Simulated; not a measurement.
This run on ZnNi3C needs a look.

The input input.yaml:

```yaml
crystal:
  lattice:
    - [7.11718659, 0.0, 0.0]
    - [0.0, 7.11718659, 0.0]
    - [0.0, 0.0, 7.11718659]
  atoms:
    - { symbol: Zn, position: [0.0, 0.0, 0.0] }
    - { symbol: Ni, position: [0.5, 0.0, 0.5] }
    - { symbol: Ni, position: [0.5, 0.5, 0.0] }
    - { symbol: Ni, position: [0.0, 0.5, 0.5] }
    - { symbol: C, position: [0.5, 0.5, 0.5] }
hamiltonian:
  xc: pbe
  pseudopotentials: { kind: paw }
magnetization:
  spin_polarized: true
  initial_magnetization: 0.0
  spin_locking: { lock_magnetization: hard }
kpoints:
  mp_grid: { grid: [6, 6, 6] }
scf:
  occupations: { method: fermi_dirac, width: 0.05 }
  max_iter: 50
output:
  forces: true
  stress: true
  eigenvalues: true
```

Potentials or basis: built-in PAW.

Launch:

```sh
$ dft run input.yaml --threads 2 --pin off --max-ram 5632MiB --backend cpu --events-out ev --progress --plain --runs-dir out
```

Output:

```text
Warning: output.stress: scf.convergence.dr2_threshold = 1e-7 eV (the SCF's general default) is looser than the 5e-10 eV advised for a printed stress (1e-10 eV for each atom of the cell: 5). What an SCF threshold leaves in a stress goes as its square root, and in the free energy as the threshold itself, and one threshold admits the most on a small cell: of the crystals measured, under no hybrid functional and no lock of the moments, on runs that ended without the residual-converged pass, on stresses that held no estimate of that error, the worst erred by over 100 MPa in a component at 1e-7 eV an atom and by under 5 at 1e-10. Set scf.convergence.dr2_threshold to 5e-10 eV or tighter. The threshold is an SCF's pass mark: one that does not reach it within its budget of iterations ends unconverged, or closes short of it on a stop that the run arms, and scf.convergence.dr2_threshold's page says what that costs each kind of run
Warning: RAYON_NUM_THREADS=2 ignored (pool sized by the plan → 2); use --threads N
Engine: dft, aarch64-unknown-linux-gnu
[... 85 lines left out ...]
  k-point 2 ↑: bands = ["-103.1404", "-103.1404", "-103.1404", "-63.6557", "-63.6557", "-63.6557", "-63.5782", "-63.5782", "-63.5782", "-63.5782", "-63.5782", "-63.5782", "-9.6693", "-7.0898", "-7.0897", "-7.0896", "-7.0896", "-7.0896", "-3.0940", "-2.1437", "-1.8448", "-1.8448", "-1.8346", "-1.8255", "-1.7895", "-1.7874", "-1.7874", "-1.7774", "-1.7661", "-1.7503", "-1.7503", "-1.7503", "-1.7479", "-1.7328", "-1.7280", "-1.6328", "-1.4831", "-1.4831", "-0.9063", "-0.3399", "1.6902", "1.6902"]
  k-point 19 ↓: bands = ["-103.1405", "-103.1405", "-103.1405", "-63.6557", "-63.6557", "-63.6557", "-63.5782", "-63.5782", "-63.5782", "-63.5782", "-63.5782", "-63.5782", "-9.6603", "-7.0898", "-7.0898", "-7.0898", "-7.0894", "-7.0894", "-2.9175", "-2.3346", "-2.3346", "-2.3346", "-1.8104", "-1.8104", "-1.8104", "-1.7893", "-1.7893", "-1.7893", "-1.7431", "-1.7398", "-1.7398", "-1.7350", "-1.7350", "-1.7350", "-1.6390", "-1.6390", "-1.6390", "-0.1631", "-0.1631", "-0.1631", "0.7756", "0.7756"]
End of that report.
Error: SIGTERM received: cancelled by the caller after 8 completed passes of a stability check
```

Diagnose the run.

The run was cut off at its time limit. The input holds a flaw that was put in on purpose: a lattice typed in bohr (crystal.lattice = [[7.11718659, 0.0, 0.0], [0.0, 7.11718659, 0.0], [0.0, 0.0, 7.11718659]]).

The PBE single point behind this (5 atoms in its input) was stopped at its time limit after 44 s of wall time on 2 threads of Arm Neoverse V1, with a peak memory of 1 GiB. The host was shared, so the time is rough. The program was a development build.
